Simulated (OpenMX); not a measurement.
# Sb (Im-3m) in OpenMX: reference runs

Aim: a first look at Sb with PBE, on the cell as given and on a disturbed one.

Program: OpenMX 3.8.5. These are calculated values, not measurements. Logs are shortened: lines on timing, memory, paths and dates and some standing lists are left out, and cuts for length are marked.

## Step 1: The crystal as given

The structure is cubic, space group Im-3m (No. 229). The conventional cell has a = 3.743 Å, b = 3.743 Å, c = 3.743 Å, α = 90.00°, β = 90.00°, γ = 90.00°. Sb (site symmetry m-3m) is surrounded by 8 Sb at 3.24 Å.

This isn't the form of Sb at room conditions, which is rhombohedral.

## Step 2: Single point, PBE

Input file Sb.dat:

```
System.CurrrentDirectory             ./
System.Name                          Sb
DATA.PATH                            ./DFT_DATA13
level.of.stdout                      1
level.of.fileout                     0
Species.Number                       1
<Definition.of.Atomic.Species
  Sb  Sb7.0-s3p2d2           Sb_PBE13
Definition.of.Atomic.Species>

Atoms.Number                         1
Atoms.SpeciesAndCoordinates.Unit     FRAC
<Atoms.SpeciesAndCoordinates
    1  Sb    0.0000000000    0.0000000000    0.0000000000   7.500  7.500
Atoms.SpeciesAndCoordinates>

Atoms.UnitVectors.Unit               Ang
<Atoms.UnitVectors
    -1.8713408863    1.8713408863    1.8713408863
     1.8713408863   -1.8713408863    1.8713408863
     1.8713408863    1.8713408863   -1.8713408863
Atoms.UnitVectors>

scf.XcType                           GGA-PBE
scf.SpinPolarization                 off
scf.ElectronicTemperature            580.226
scf.energycutoff                     500.0
scf.maxIter                          100
scf.EigenvalueSolver                 band
scf.Kgrid                            11 11 11
scf.Mixing.Type                      rmm-diisk
scf.Init.Mixing.Weight               0.05
scf.Min.Mixing.Weight                0.001
scf.Max.Mixing.Weight                0.3
scf.Mixing.History                   25
scf.Mixing.StartPulay                8
scf.criterion                        1.0e-8
scf.stress.tensor                    on
MD.Type                              nomd
```

Potentials or basis: OpenMX 2013 PBE set, Sb7.0-s3p2d2, grid cutoff 500 Ry.

On the command line:

```
$ openmx Sb.dat -nt 1 > Sb.std
```

Sb.out:

```text
Required cutoff energy (Ryd) for 3D-grids = 500.0000
      Used cutoff energy (Ryd) for 3D-grids = 511.4124, 511.4124, 511.4124
  Num. of grids of a-, b-, and c-axes = 36, 36, 36

  Num.Grid1.    36
  Num.Grid2.    36
  Num.Grid3.    36

  Cell_Volume =    176.894861676105 (Bohr^3)
  GridVol     =      0.003791470801 (Bohr^3)
  Cell vectors (bohr) of the grid cell (gtv)
    gtv_a = -0.098231152954,  0.098231152954,  0.098231152954
    gtv_b =  0.098231152954, -0.098231152954,  0.098231152954
    gtv_c =  0.098231152954,  0.098231152954, -0.098231152954
    |gtv_a| =  0.170141347802
    |gtv_b| =  0.170141347802
    |gtv_c| =  0.170141347802

***********************************************************

***********************************************************
                  SCF history at MD= 1
***********************************************************

   SCF=   1  NormRD=  1.000000000000  Uele= -13.619164972668
   SCF=   2  NormRD=  0.179337489665  Uele= -13.633134077584
   SCF=   3  NormRD=  0.168637970977  Uele= -13.645648821558
   SCF=   4  NormRD=  0.110829640813  Uele= -13.713532347110
   SCF=   5  NormRD=  0.073873727515  Uele= -13.755564534863
   SCF=   6  NormRD=  0.049883294146  Uele= -13.781662919937
   SCF=   7  NormRD=  0.034067173783  Uele= -13.797915511289
   SCF=   8  NormRD=  0.023485886728  Uele= -13.808068862992
   SCF=   9  NormRD=  0.001494820224  Uele= -13.826077168178
   SCF=  10  NormRD=  0.000025590105  Uele= -13.825475356284
   SCF=  11  NormRD=  0.000001714128  Uele= -13.825480525614
   SCF=  12  NormRD=  0.000000385483  Uele= -13.825479503877
   SCF=  13  NormRD=  0.000000016183  Uele= -13.825479305384
   SCF=  14  NormRD=  0.000000002362  Uele= -13.825479293289
   SCF=  15  NormRD=  0.000000000155  Uele= -13.825479294886

***********************************************************
        Total energy (Hartree) at MD = 1
***********************************************************

  Uele.        -13.825479294886

  Ukin.         57.245651933351
  UH0.        -750.468186383144
  UH1.           0.000892358596
  Una.         -43.514277313555
  Unl.         -13.663533481018
  Uxc0.         -8.635828237728
  Uxc1.         -8.635828237728
  Ucore.       681.018557491183
  Uhub.          0.000000000000
  Ucs.           0.000000000000
  Uzs.           0.000000000000
  Uzo.           0.000000000000
  Uef.           0.000000000000
  UvdW           0.000000000000
  Utot.        -86.652551870042

  Note:
[... 19 lines left out ...]
  (see also PRB 72, 045121(2005) for the energy contributions)

  Chemical potential (Hartree)      -0.137506694612

***********************************************************
           Eigenvalues (Hartree) of SCF KS-eq.
***********************************************************

   Chemical Potential (Hatree) =  -0.13750669461215
   Number of States            =  14.99999999999998
   Eigenvalues
              Up-spin           Down-spin

   kloop=0
   k1=  -0.45454 k2=  -0.45455 k3=  -0.45454

    1   -1.21548856679875  -1.21548856679875
    2   -1.21548855569110  -1.21548855569110
    3   -1.21206473067127  -1.21206473067127
    4   -1.21100035912942  -1.21100035912942
    5   -1.21100032009878  -1.21100032009878
    6   -0.36942237921677  -0.36942237921677
    7   -0.23409847683935  -0.23409847683935
    8   -0.23409749252259  -0.23409749252259
    9   -0.17020973673967  -0.17020973673967
   10    0.00394291776034   0.00394291776034
   11    0.00394383773222   0.00394383773222
   12    0.53222214705934   0.53222214705934
   13    0.74338750887610   0.74338750887610
   14    0.74339382968626   0.74339382968626
   15    0.87174281909337   0.87174281909337
   [... 4 higher levels ...]

   kloop=1
   k1=  -0.45454 k2=  -0.45455 k3=  -0.36363

    1   -1.21507529496513  -1.21507529496513
    2   -1.21485464137704  -1.21485464137704
    3   -1.21309801699066  -1.21309801699066
    4   -1.21140778703215  -1.21140778703215
    5   -1.21087299566320  -1.21087299566320
    6   -0.40024542046882  -0.40024542046882
    7   -0.27376404773421  -0.27376404773421
    8   -0.22403173118638  -0.22403173118638
    9   -0.11623182910065  -0.11623182910065
   10    0.04777450529316   0.04777450529316
   11    0.08042180621528   0.08042180621528
   12    0.37483015900273   0.37483015900273
   13    0.55694586347861   0.55694586347861
   14    0.81834721520331   0.81834721520331
   15    0.88203099923446   0.88203099923446
   [... 4 higher levels ...]

   [... 663 further k-points ...]

   kloop=665
   k1=   0.00000 k2=  -0.00000 k3=   0.00000

    1   -1.21570936201135  -1.21570936201135
    2   -1.21526557999711  -1.21526557999711
    3   -1.21526554645820  -1.21526554645820
    4   -1.21275498155604  -1.21275498155604
    5   -1.21275497335166  -1.21275497335166
    6   -0.62287433570021  -0.62287433570021
    7    0.06668156033357   0.06668156033357
    8    0.06695053747688   0.06695053747688
    9    0.06695057606925   0.06695057606925
   10    0.29887178069960   0.29887178069960
   11    0.29938948946613   0.29938948946613
   12    0.29938953656743   0.29938953656743
   13    0.34188059122264   0.34188059122264
   14    0.41026910355299   0.41026910355299
   15    0.41026913224246   0.41026913224246
   [... 4 higher levels ...]

***********************************************************
                   Mulliken populations
***********************************************************

  Total spin moment (muB)   0.000000000

                    Up spin      Down spin     Sum           Diff
      1   Sb      7.500000000  7.500000000  15.000000000   0.000000000

 Sum of MulP: up   =     7.50000 down          =     7.50000
              total=    15.00000 ideal(neutral)=    15.00000

  Decomposed Mulliken populations

    1   Sb          Up spin      Down spin     Sum           Diff
            multiple
  s           0    0.910582654  0.910582654   1.821165307   0.000000000
   sum over m      0.910582654  0.910582654   1.821165307   0.000000000
  s           1    0.051487922  0.051487922   0.102975844   0.000000000
   sum over m      0.051487922  0.051487922   0.102975844   0.000000000
  s           2   -0.000659622 -0.000659622  -0.001319245   0.000000000
   sum over m     -0.000659622 -0.000659622  -0.001319245   0.000000000
   sum over m+mul  0.961410953  0.961410953   1.922821907   0.000000000
  px          0    0.412972737  0.412972737   0.825945474   0.000000000
  py          0    0.412972539  0.412972539   0.825945077   0.000000000
  pz          0    0.412972708  0.412972708   0.825945416   0.000000000
   sum over m      1.238917984  1.238917984   2.477835967   0.000000000
  px          1   -0.008872731 -0.008872731  -0.017745461   0.000000000
  py          1   -0.008872740 -0.008872740  -0.017745480   0.000000000
  pz          1   -0.008872737 -0.008872737  -0.017745474   0.000000000
   sum over m     -0.026618208 -0.026618208  -0.053236415   0.000000000
   sum over m+mul  1.212299776  1.212299776   2.424599552   0.000000000
  d3z^2-r^2   0    1.000102324  1.000102324   2.000204649   0.000000000
  dx^2-y^2    0    1.000102319  1.000102319   2.000204638   0.000000000
  dxy         0    0.999615143  0.999615143   1.999230286   0.000000000
  dxz         0    0.999615143  0.999615143   1.999230286   0.000000000
  dyz         0    0.999615143  0.999615143   1.999230286   0.000000000
   sum over m      4.999050072  4.999050072   9.998100144   0.000000000
  d3z^2-r^2   1    0.048175570  0.048175570   0.096351140   0.000000000
  dx^2-y^2    1    0.048175573  0.048175573   0.096351146   0.000000000
  dxy         1    0.076962694  0.076962694   0.153925389   0.000000000
  dxz         1    0.076962640  0.076962640   0.153925280   0.000000000
  dyz         1    0.076962721  0.076962721   0.153925442   0.000000000
   sum over m      0.327239198  0.327239198   0.654478397   0.000000000
   sum over m+mul  5.326289271  5.326289271  10.652578541   0.000000000

***********************************************************
       xyz-coordinates (Ang) and forces (Hartree/Bohr)
***********************************************************

<coordinates.forces
  1
    1    Sb     0.00000   0.00000   0.00000  -0.000000000000  0.000000000000  0.000000000000
coordinates.forces>

***********************************************************
       Fractional coordinates of the final structure
***********************************************************

     1     Sb     0.00000000000000   0.00000000000000   0.00000000000000
```

Wall time 29 s (1 thread of Arm Neoverse V2, shared host); peak memory 0.5 GiB.

What came out:

- Free energy: -2357.9399 eV
- Pressure: 3.9 GPa
- Band gap on the k mesh: none (metal or under the smearing width)

Levels at points of the mesh, in eV from the Fermi level:
```
           k point  band 6  band 7  band 8  band 9  band 10  band 11
(0.00, 0.00, 0.00)  -13.21    5.56    5.56    5.56    11.87    11.89
```

Caveat: the basis of atomic orbitals isn't converged, which shifts pressures, moduli and gaps. Spin-orbit coupling is left out, which matters for the levels of Sb.

## Step 3: Single point, PBE (cell strained at random at fixed volume)

Changes to Sb.dat since step 2:

```diff
@@ -13,3 +13,3 @@
 <Atoms.SpeciesAndCoordinates
-    1  Sb    0.0000000000    0.0000000000    0.0000000000   7.500  7.500
+    1  Sb    0.0066800000    0.0021220000    0.0177370000   7.500  7.500
 Atoms.SpeciesAndCoordinates>
@@ -18,5 +18,5 @@
 <Atoms.UnitVectors
-    -1.8713408863    1.8713408863    1.8713408863
-     1.8713408863   -1.8713408863    1.8713408863
-     1.8713408863    1.8713408863   -1.8713408863
+    -1.9116750000    1.8985960000    1.9109740000
+     1.8664480000   -1.9242180000    1.8913690000
+     1.8258330000    1.8383760000   -1.9365960000
 Atoms.UnitVectors>
```

Potentials or basis: OpenMX 2013 PBE set, Sb7.0-s3p2d2, grid cutoff 500 Ry.

On the command line:

```
$ openmx Sb.dat -nt 1 > Sb.std
```

Sb.out:

```text
Required cutoff energy (Ryd) for 3D-grids = 500.0000
      Used cutoff energy (Ryd) for 3D-grids = 512.1226, 495.0508, 514.5489
  Num. of grids of a-, b-, and c-axes = 36, 35, 35

  Num.Grid1.    36
  Num.Grid2.    35
  Num.Grid3.    35

  Cell_Volume =    176.894916431075 (Bohr^3)
  GridVol     =      0.004011222595 (Bohr^3)
  Cell vectors (bohr) of the grid cell (gtv)
    gtv_a = -0.100348386923,  0.099661838973,  0.100311589758
    gtv_b =  0.100773579769, -0.103892707494,  0.102119118666
    gtv_c =  0.098580687740,  0.099257911542, -0.104561022588
    |gtv_a| =  0.173391741283
    |gtv_b| =  0.177136454314
    |gtv_c| =  0.174651917950

***********************************************************

***********************************************************
                  SCF history at MD= 1
***********************************************************

   SCF=   1  NormRD=  1.000000000000  Uele= -13.620289609119
   SCF=   2  NormRD=  0.172510458608  Uele= -13.634040238340
   SCF=   3  NormRD=  0.162262293918  Uele= -13.646259206226
   SCF=   4  NormRD=  0.106727850817  Uele= -13.712730593991
   SCF=   5  NormRD=  0.071180826990  Uele= -13.753972473955
   SCF=   6  NormRD=  0.048084170797  Uele= -13.779632919403
   SCF=   7  NormRD=  0.032848454927  Uele= -13.795645983060
   SCF=   8  NormRD=  0.022652052139  Uele= -13.805670603433
   SCF=   9  NormRD=  0.001450240835  Uele= -13.823529759616
   SCF=  10  NormRD=  0.000028372840  Uele= -13.822956149461
   SCF=  11  NormRD=  0.000001567670  Uele= -13.822961292967
   SCF=  12  NormRD=  0.000000138045  Uele= -13.822960179081
   SCF=  13  NormRD=  0.000000007877  Uele= -13.822960164110
   SCF=  14  NormRD=  0.000000000304  Uele= -13.822960168511

***********************************************************
        Total energy (Hartree) at MD = 1
***********************************************************

  Uele.        -13.822960168511

  Ukin.         57.245852613119
  UH0.        -766.416959822857
  UH1.           0.000856256816
  Una.         -43.518284216296
  Unl.         -13.659883878120
  Uxc0.         -8.636339054732
  Uxc1.         -8.636339054732
  Ucore.       696.968905246968
[... 82 lines left out ...]

   kloop=665
   k1=   0.00000 k2=  -0.00000 k3=   0.00000

    1   -1.21649371949321  -1.21649371949321
    2   -1.21470618057943  -1.21470618057943
    3   -1.21437632075059  -1.21437632075059
    4   -1.21252433907502  -1.21252433907502
    5   -1.21243923146414  -1.21243923146414
    6   -0.62305180902886  -0.62305180902886
    7    0.05331924853200   0.05331924853200
    8    0.06024177821965   0.06024177821965
    9    0.08560220146459   0.08560220146459
   10    0.27605667364203   0.27605667364203
   11    0.29748887711889   0.29748887711889
   12    0.30065293614473   0.30065293614473
   13    0.35123430761978   0.35123430761978
   14    0.40623538202402   0.40623538202402
   15    0.44490771676632   0.44490771676632
   [... 4 higher levels ...]

***********************************************************
                   Mulliken populations
***********************************************************

  Total spin moment (muB)   0.000000000

                    Up spin      Down spin     Sum           Diff
      1   Sb      7.500000000  7.500000000  15.000000000   0.000000000

 Sum of MulP: up   =     7.50000 down          =     7.50000
              total=    15.00000 ideal(neutral)=    15.00000

  Decomposed Mulliken populations

    1   Sb          Up spin      Down spin     Sum           Diff
            multiple
  s           0    0.911067164  0.911067164   1.822134329   0.000000000
   sum over m      0.911067164  0.911067164   1.822134329   0.000000000
  s           1    0.052247702  0.052247702   0.104495404   0.000000000
   sum over m      0.052247702  0.052247702   0.104495404   0.000000000
  s           2   -0.000616493 -0.000616493  -0.001232985   0.000000000
   sum over m     -0.000616493 -0.000616493  -0.001232985   0.000000000
   sum over m+mul  0.962698373  0.962698373   1.925396747   0.000000000
  px          0    0.413183994  0.413183994   0.826367989   0.000000000
  py          0    0.412625604  0.412625604   0.825251208   0.000000000
  pz          0    0.413382378  0.413382378   0.826764756   0.000000000
   sum over m      1.239191977  1.239191977   2.478383953   0.000000000
  px          1   -0.008985885 -0.008985885  -0.017971770   0.000000000
  py          1   -0.009208450 -0.009208450  -0.018416900   0.000000000
  pz          1   -0.009157443 -0.009157443  -0.018314887   0.000000000
   sum over m     -0.027351778 -0.027351778  -0.054703557   0.000000000
   sum over m+mul  1.211840198  1.211840198   2.423680396   0.000000000
  d3z^2-r^2   0    1.000098827  1.000098827   2.000197654   0.000000000
  dx^2-y^2    0    1.000111944  1.000111944   2.000223889   0.000000000
  dxy         0    0.999647317  0.999647317   1.999294635   0.000000000
  dxz         0    0.999617979  0.999617979   1.999235958   0.000000000
  dyz         0    0.999598752  0.999598752   1.999197503   0.000000000
   sum over m      4.999074820  4.999074820   9.998149639   0.000000000
  d3z^2-r^2   1    0.046047221  0.046047221   0.092094442   0.000000000
  dx^2-y^2    1    0.050019878  0.050019878   0.100039757   0.000000000
  dxy         1    0.076247914  0.076247914   0.152495829   0.000000000
  dxz         1    0.076920402  0.076920402   0.153840804   0.000000000
  dyz         1    0.077151193  0.077151193   0.154302387   0.000000000
   sum over m      0.326386609  0.326386609   0.652773218   0.000000000
   sum over m+mul  5.325461428  5.325461428  10.650922857   0.000000000

***********************************************************
       xyz-coordinates (Ang) and forces (Hartree/Bohr)
***********************************************************

<coordinates.forces
  1
    1    Sb     0.02358   0.04121  -0.01757   0.000095081066 -0.000041944819  0.000056102570
coordinates.forces>

***********************************************************
       Fractional coordinates of the final structure
***********************************************************

     1     Sb     0.00668000000000   0.00212200000000   0.01773700000000
```

Sb.std:

```text
*******************************************************
 Welcome to OpenMX   Ver. 3.8.5
 Copyright (C), 2002-2014, T. Ozaki
 OpenMX comes with ABSOLUTELY NO WARRANTY.
 This is free software, and you are welcome to
 redistribute it under the constitution of the GNU-GPL.
*******************************************************
[... 203 lines left out ...]
  Uzs   =       0.000000000000
  Uzo   =       0.000000000000
  Uef   =       0.000000000000
  UvdW  =       0.000000000000
  Utot  =     -86.652191909833

*******************************************************
             MD or geometry opt. at MD = 1
*******************************************************

outputting data on grids to files...

The calculation was normally finished.
```

Wall time 27 s (1 thread of Arm Neoverse V2, shared host); peak memory 0.49 GiB.

Results:

- Free energy: -2357.9316 eV
- Pressure: 4.5 GPa
- Band gap on the k mesh: none (metal or under the smearing width)

Caveat: the basis of atomic orbitals isn't converged, which shifts pressures, moduli and gaps. Spin-orbit coupling is left out, which matters for the levels of Sb.
